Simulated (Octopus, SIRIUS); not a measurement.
This is a calculation of LiO for Octopus 16.4. Atoms were shifted at random by some hundredths of an Å from the given cell, which wasn't relaxed again for these runs. The cell comes from a database or a generator and needn't be the stable form of this composition.

The input inp:

```
CalculationMode = gs
UnitsOutput = eV_Angstrom
PeriodicDimensions = 3
ExperimentalFeatures = yes
PseudopotentialSet = pseudodojo_pbesol
%LatticeParameters
 1*angstrom | 1*angstrom | 1*angstrom
%
%LatticeVectors
 2.538121 | 0 | 0
 0 | 2.538121 | 0
 0 | 0 | 2.538121
%
%ReducedCoordinates
 "O" | -0.005483 | 0.009078 | -0.000292
 "Li" | 0.480694 | 0.493358 | 0.502315
%
%Spacing
 0.11536914*angstrom | 0.11536914*angstrom | 0.11536914*angstrom
%
DerivativesOrder = 8
%KPointsGrid
 10 | 10 | 10
%
KPointsUseSymmetries = yes
XCFunctional = gga_x_pbe_sol + gga_c_pbe_sol
SmearingFunction = fermi_dirac
Smearing = 0.05*eV
ExtraStates = 6
Eigensolver = chebyshev_filter
ConvRelDens = 3e-7
MaximumIter = 120
```

Potentials or basis: pseudodojo_pbesol (PseudoDojo 0.4, PBEsol).

Launch:

```console
$ OMP_NUM_THREADS=1 octopus > out.log
```

Q: Set up the same calculation for SIRIUS 7.10.0. Potentials or basis there: PseudoDojo 0.4.1 PBEsol standard (scalar relativistic), cutoff 1152 eV.

A: As run (cutoffs and basis follow the program's own potentials, and thresholds, step limits or extra output files can differ):

Contents of sirius.json:

```json
{
  "control": {
    "processing_unit": "cpu",
    "verbosity": 2,
    "num_bands_to_print": 11,
    "print_forces": true,
    "print_stress": true
  },
  "parameters": {
    "electronic_structure_method": "pseudopotential",
    "xc_functionals": ["XC_GGA_X_PBE_SOL", "XC_GGA_C_PBE_SOL"],
    "gk_cutoff": 9.2,
    "pw_cutoff": 18.4,
    "ngridk": [10, 10, 10],
    "shiftk": [0, 0, 0],
    "smearing": "fermi_dirac",
    "smearing_width": 0.0018374661,
    "num_bands": 11,
    "num_mag_dims": 0,
    "num_dft_iter": 100,
    "energy_tol": 1e-08,
    "density_tol": 1e-06
  },
  "iterative_solver": {
    "type": "davidson",
    "min_tolerance": 1e-09,
    "tolerance_scale": [0.1, 0.25]
  },
  "mixer": {
    "type": "anderson",
    "beta": 0.7,
    "max_history": 8
  },
  "settings": {
    "tol_ne": 1e-10,
    "pseudo_grid_cutoff": 6.5
  },
  "unit_cell": {
    "lattice_vectors": [
      [4.796353561161, 0.0, 0.0],
      [0.0, 4.796353561161, 0.0],
      [0.0, 0.0, 4.796353561161]
    ],
    "atom_coordinate_units": "lattice",
    "atom_types": ["O", "Li"],
    "atom_files": {
      "Li": "Li.json",
      "O": "O.json"
    },
    "atoms": {
      "O": [
        [-0.005483, 0.009078, -0.000292]
      ],
      "Li": [
        [0.480694, 0.493358, 0.502315]
      ]
    }
  }
}
```

Potentials or basis: PseudoDojo 0.4.1 PBEsol standard (scalar relativistic).

Command:

```console
$ upf_to_json Li.upf
$ upf_to_json O.upf
$ OMP_NUM_THREADS=1 sirius.scf --input=sirius.json --output=out.json --task=0
```

Both were run:

|  | Octopus | SIRIUS |
| --- | --- | --- |
| Largest force | 0.061 eV/Å | 0.062 eV/Å |
| Energy over the undisturbed cell | 0.0 meV/atom | 0.8 meV/atom |

The undisturbed cell isn't at this level's minimum, so the move can lower the energy.

Wall times with 2 atoms in the input: PBEsol single point in Octopus, 15 min, on one thread of Arm Neoverse V2. Time covers all that its run computed. The hosts were shared, so times are rough.
